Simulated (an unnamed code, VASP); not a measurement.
# KTaO3: VASP beside the unnamed code, part 2 of 3

Wanted: the spread between two codes on one cell, functional and k mesh. The cell is taken from a series of runs on this material, whose earlier steps may have relaxed, scaled, displaced or heated it; both programs get it as it stands.

VASP 6.6.1 and the unnamed code.

So far: Set-up; VASP: zone-centre phonons, PBE.

## 2. VASP: zone-centre phonons, PBE (continued)

Level of this step: PBE; plane waves and PAW (Ta_pv, K_sv, O) (VASP).

From OUTCAR (step 2):

```text
ion  position               nearest neighbor table
   1  0.000  0.000  0.000-   3 2.01   4 2.01   5 2.01   3 2.01   4 2.01   5 2.01   2 3.49   2 3.49
                             2 3.49   2 3.49   2 3.49   2 3.49   2 3.49   2 3.49
   2  0.500  0.500  0.500-   3 2.85   4 2.85   5 2.85   4 2.85   5 2.85   3 2.85   5 2.85   5 2.85
                             3 2.85   4 2.85   4 2.85   3 2.85   1 3.49   1 3.49   1 3.49   1 3.49
   3  0.000  0.000  0.500-   1 2.01   1 2.01   2 2.85   2 2.85   2 2.85   2 2.85
   4  0.000  0.500  0.000-   1 2.01   1 2.01   2 2.85   2 2.85   2 2.85   2 2.85
   5  0.500  0.000  0.000-   1 2.01   1 2.01   2 2.85   2 2.85   2 2.85   2 2.85

  LATTYP: Found a simple cubic cell.
 ALAT       =     4.0284645437

 Subroutine GETGRP returns: Found 48 space group operations
 (whereof 48 operations were pure point group operations)

The static configuration has the point symmetry O_h .

 Found     20 irreducible k-points:

   k-points           NKPTS =     20   k-points in BZ     NKDIM =     20   number of bands    NBANDS=     25

   dimension x,y,z NGX =    30 NGY =   30 NGZ =   30
   dimension x,y,z NGXF=    60 NGYF=   60 NGZF=   60

   ENCUT  =  520.0 eV  38.22 Ry    6.18 a.u.   7.49  7.49  7.49*2*pi/ulx,y,z

   NELECT =      38.0000    total number of electrons

 k-points in reciprocal lattice and weights: Automatic mesh
   0.00000000  0.00000000  0.00000000       0.005
   0.16666667  0.00000000  0.00000000       0.028
   0.33333333  0.00000000  0.00000000       0.028
   0.50000000  0.00000000  0.00000000       0.014
   0.16666667  0.16666667  0.00000000       0.056
   0.33333333  0.16666667  0.00000000       0.111
   0.50000000  0.16666667  0.00000000       0.056
   0.33333333  0.33333333  0.00000000       0.056
   0.50000000  0.33333333  0.00000000       0.056
[...]
0.50000000  0.50000000  0.33333333       0.028
   0.50000000  0.50000000  0.50000000       0.005

 average (electrostatic) potential at core
       1 -41.1364       2 -32.9277       3 -72.0429       4 -72.0429       5 -72.0429

  Total        0.0028789      0.0028789      0.0028789      0.0000000     -0.0000000      0.0000000
  in kB        0.0705543      0.0705543      0.0705543      0.0000000     -0.0000000      0.0000000
  external PRESSURE =       0.0705543 kB  Pullay stress =       0.0000000 kB

  energy-cutoff  :      520.00
  volume of cell :       65.38
      direct lattice vectors                 reciprocal lattice vectors
     4.028464544  0.000000000  0.000000000     0.248233536  0.000000000  0.000000000
     0.000000000  4.028464544  0.000000000     0.000000000  0.248233536  0.000000000
     0.000000000  0.000000000  4.028464544     0.000000000  0.000000000  0.248233536

 POSITION                                       TOTAL-FORCE (eV/Angst)
 -----------------------------------------------------------------------------------
[...]
2     0.00000    -6.66974    -0.00000
    3    -0.00000     0.00000    -1.66999
 ion    5
    1    -6.66974    -0.00000     0.00000
    2     0.00000    -1.66999    -0.00000
    3     0.00000    -0.00000    -1.66999

 Eigenvectors and eigenvalues of the dynamical matrix
 ----------------------------------------------------

   1 f  =   15.149696 THz    95.188348 2PiTHz  505.339468 cm-1    62.654081 meV
             X         Y         Z           dx          dy          dz
      0.000000  0.000000  0.000000    -0.019883   -0.011481   -0.000000
      2.014232  2.014232  2.014232     0.005842    0.003373    0.000000
      0.000000  0.000000  2.014232     0.372526    0.215103    0.000000
      0.000000  2.014232  0.000000     0.372526   -0.396688    0.000000
      2.014232  0.000000  0.000000    -0.687005    0.215103   -0.000000

   2 f  =   15.149696 THz    95.188348 2PiTHz  505.339468 cm-1    62.654081 meV
             X         Y         Z           dx          dy          dz
      0.000000  0.000000  0.000000     0.011481   -0.019883   -0.000000
      2.014232  2.014232  2.014232    -0.003373    0.005842   -0.000000
      0.000000  0.000000  2.014232    -0.215103    0.372526    0.000000
      0.000000  2.014232  0.000000    -0.215103   -0.687005   -0.000000
      2.014232  0.000000  0.000000     0.396688    0.372526   -0.000000

   3 f  =   15.149696 THz    95.188348 2PiTHz  505.339468 cm-1    62.654081 meV
             X         Y         Z           dx          dy          dz
      0.000000  0.000000  0.000000    -0.000000    0.000000    0.022960
      2.014232  2.014232  2.014232     0.000000   -0.000000   -0.006746
      0.000000  0.000000  2.014232     0.000000   -0.000000    0.793308
      0.000000  2.014232  0.000000     0.000000    0.000000   -0.430168
      2.014232  0.000000  0.000000    -0.000000   -0.000000   -0.430168

   4 f  =    7.888660 THz    49.565915 2PiTHz  263.137384 cm-1    32.624863 meV
             X         Y         Z           dx          dy          dz
      0.000000  0.000000  0.000000    -0.000000   -0.000000   -0.000000
      2.014232  2.014232  2.014232    -0.000000    0.000000   -0.000000
      0.000000  0.000000  2.014232     0.698860   -0.107642   -0.000000
      0.000000  2.014232  0.000000    -0.698860   -0.000000    0.002818
      2.014232  0.000000  0.000000    -0.000000    0.107642   -0.002818

   5 f  =    7.888660 THz    49.565915 2PiTHz  263.137384 cm-1    32.624863 meV
             X         Y         Z           dx          dy          dz
      0.000000  0.000000  0.000000    -0.000000    0.000000   -0.000000
      2.014232  2.014232  2.014232     0.000000   -0.000000   -0.000000
      0.000000  0.000000  2.014232    -0.107664   -0.698830   -0.000000
      0.000000  2.014232  0.000000     0.107664   -0.000000    0.006746
      2.014232  0.000000  0.000000    -0.000000    0.698830   -0.006746

   6 f  =    7.888660 THz    49.565915 2PiTHz  263.137384 cm-1    32.624863 meV
             X         Y         Z           dx          dy          dz
      0.000000  0.000000  0.000000    -0.000000    0.000000    0.000000
      2.014232  2.014232  2.014232     0.000000   -0.000000   -0.000000
      0.000000  0.000000  2.014232     0.001759   -0.007096    0.000000
      0.000000  2.014232  0.000000    -0.001759    0.000000   -0.707069
      2.014232  0.000000  0.000000    -0.000000    0.007096    0.707069

   7 f  =    5.383741 THz    33.827043 2PiTHz  179.582276 cm-1    22.265354 meV
             X         Y         Z           dx          dy          dz
      0.000000  0.000000  0.000000    -0.252024   -0.025113    0.027656
      2.014232  2.014232  2.014232     0.901123    0.089792   -0.098887
      0.000000  0.000000  2.014232    -0.185033   -0.018438    0.020379
      0.000000  2.014232  0.000000    -0.185033   -0.018505    0.020305
      2.014232  0.000000  0.000000    -0.185711   -0.018438    0.020305

   8 f  =    5.383741 THz    33.827043 2PiTHz  179.582276 cm-1    22.265354 meV
             X         Y         Z           dx          dy          dz
      0.000000  0.000000  0.000000     0.031706   -0.044043    0.248931
      2.014232  2.014232  2.014232    -0.113365    0.157479   -0.890063
      0.000000  0.000000  2.014232     0.023278   -0.032336    0.183431
      0.000000  2.014232  0.000000     0.023278   -0.032455    0.182762
      2.014232  0.000000  0.000000     0.023363   -0.032336    0.182762

   9 f  =    5.383741 THz    33.827043 2PiTHz  179.582276 cm-1    22.265354 meV
             X         Y         Z           dx          dy          dz
      0.000000  0.000000  0.000000     0.019756   -0.249682   -0.046693
      2.014232  2.014232  2.014232    -0.070637    0.892749    0.166951
      0.000000  0.000000  2.014232     0.014504   -0.183314   -0.034407
      0.000000  2.014232  0.000000     0.014504   -0.183985   -0.034281
      2.014232  0.000000  0.000000     0.014557   -0.183314   -0.034281

  10 f  =    0.010107 THz     0.063507 2PiTHz    0.337149 cm-1     0.041801 meV
             X         Y         Z           dx          dy          dz
      0.000000  0.000000  0.000000    -0.016125   -0.056078   -0.822987
      2.014232  2.014232  2.014232    -0.007422   -0.025811   -0.378795
      0.000000  0.000000  2.014232    -0.004723   -0.016425   -0.240820
      0.000000  2.014232  0.000000    -0.004723   -0.016409   -0.241051
      2.014232  0.000000  0.000000    -0.004719   -0.016425   -0.241051

  11 f  =    0.010107 THz     0.063507 2PiTHz    0.337149 cm-1     0.041801 meV
             X         Y         Z           dx          dy          dz
      0.000000  0.000000  0.000000     0.816584   -0.117638   -0.007984
      2.014232  2.014232  2.014232     0.375848   -0.054145   -0.003675
      0.000000  0.000000  2.014232     0.239176   -0.034456   -0.002336
      0.000000  2.014232  0.000000     0.239176   -0.034423   -0.002338
      2.014232  0.000000  0.000000     0.238947   -0.034456   -0.002338

  12 f  =    0.010107 THz     0.063507 2PiTHz    0.337149 cm-1     0.041801 meV
             X         Y         Z           dx          dy          dz
      0.000000  0.000000  0.000000     0.116800    0.814695   -0.057801
      2.014232  2.014232  2.014232     0.053760    0.374978   -0.026604
      0.000000  0.000000  2.014232     0.034211    0.238623   -0.016914
      0.000000  2.014232  0.000000     0.034211    0.238394   -0.016930
      2.014232  0.000000  0.000000     0.034178    0.238623   -0.016930

  13 f/i=    2.033125 THz    12.774498 2PiTHz   67.817735 cm-1     8.408324 meV
             X         Y         Z           dx          dy          dz
      0.000000  0.000000  0.000000    -0.247764   -0.400591    0.178855
      2.014232  2.014232  2.014232     0.079118    0.127919   -0.057113
      0.000000  0.000000  2.014232     0.231475    0.374254   -0.186876
      0.000000  2.014232  0.000000     0.231475    0.418557   -0.167096
      2.014232  0.000000  0.000000     0.258876    0.374254   -0.167096

  14 f/i=    2.033125 THz    12.774498 2PiTHz   67.817735 cm-1     8.408324 meV
             X         Y         Z           dx          dy          dz
      0.000000  0.000000  0.000000     0.342231   -0.047971    0.366642
      2.014232  2.014232  2.014232    -0.109283    0.015319   -0.117078
      0.000000  0.000000  2.014232    -0.319731    0.044818   -0.383085
      0.000000  2.014232  0.000000    -0.319731    0.050123   -0.342537
      2.014232  0.000000  0.000000    -0.357580    0.044818   -0.342537

  15 f/i=    2.033125 THz    12.774498 2PiTHz   67.817735 cm-1     8.408324 meV
             X         Y         Z           dx          dy          dz
      0.000000  0.000000  0.000000     0.274482   -0.301786   -0.295693
      2.014232  2.014232  2.014232    -0.087649    0.096368    0.094422
      0.000000  0.000000  2.014232    -0.256436    0.281945    0.308954
      0.000000  2.014232  0.000000    -0.256436    0.315321    0.276252
      2.014232  0.000000  0.000000    -0.286792    0.281945    0.276252

 MACROSCOPIC STATIC DIELECTRIC TENSOR IONIC CONTRIBUTION
 ------------------------------------------------------
           3.674759     0.000000     0.000000
           0.000000     3.674759     0.000000
           0.000000     0.000000     3.674759
 ------------------------------------------------------

 ELASTIC MODULI CONTR FROM IONIC RELAXATION (kBar)
 Direction    XX          YY          ZZ          XY          YZ          ZX
 --------------------------------------------------------------------------------
 XX           0.0000      0.0000      0.0000      0.0000      0.0000      0.0000
 YY           0.0000      0.0000      0.0000      0.0000      0.0000      0.0000
 ZZ           0.0000      0.0000      0.0000      0.0000      0.0000      0.0000
 XY           0.0000      0.0000      0.0000      0.0000      0.0000      0.0000
 YZ           0.0000      0.0000      0.0000      0.0000      0.0000      0.0000
 ZX           0.0000      0.0000      0.0000      0.0000      0.0000      0.0000
 --------------------------------------------------------------------------------

 PIEZOELECTRIC TENSOR IONIC CONTR  for field in x, y, z        (C/m^2)
          XX          YY          ZZ          XY          YZ          ZX
  --------------------------------------------------------------------------------
  x     0.00000     0.00000     0.00000     0.00000     0.00000     0.00000
  y     0.00000     0.00000     0.00000     0.00000     0.00000     0.00000
  z     0.00000     0.00000     0.00000     0.00000     0.00000     0.00000
```

With imaginary modes the cell is no minimum, so the ionic parts of its dielectric, piezoelectric and elastic tensors have no meaning.

Measured cost of the runs behind these results (PBE, KTaO3, 5 atoms, k-mesh 6×6×6), on shared hosts:

| program | run | cutoff | hardware | wall time |
| --- | --- | --- | --- | --- |
| VASP | DFPT phonons and dielectric response | 520 eV | 2 MPI ranks of Intel Xeon 6975P-C (Granite Rapids) | not given |
| unnamed code | DFPT phonons | 420 eV | 4 threads of Intel Xeon Platinum 8488C (Sapphire Rapids) | 20 s |

(Continued in part 3 of 3.)

[Lines on the potential files, build, host, timing and source positions are cut from VASP's logs without a mark.]

[Logs are printed without paths, hosts, clocks, repeated set-up lines and the standing remarks that a program may print on its own settings, such as how far it seeks lower states.]

[Hosts, paths, dates, database ids (printed as entryN), source tags and the programs' standing remarks are cut or masked in the printed files.]
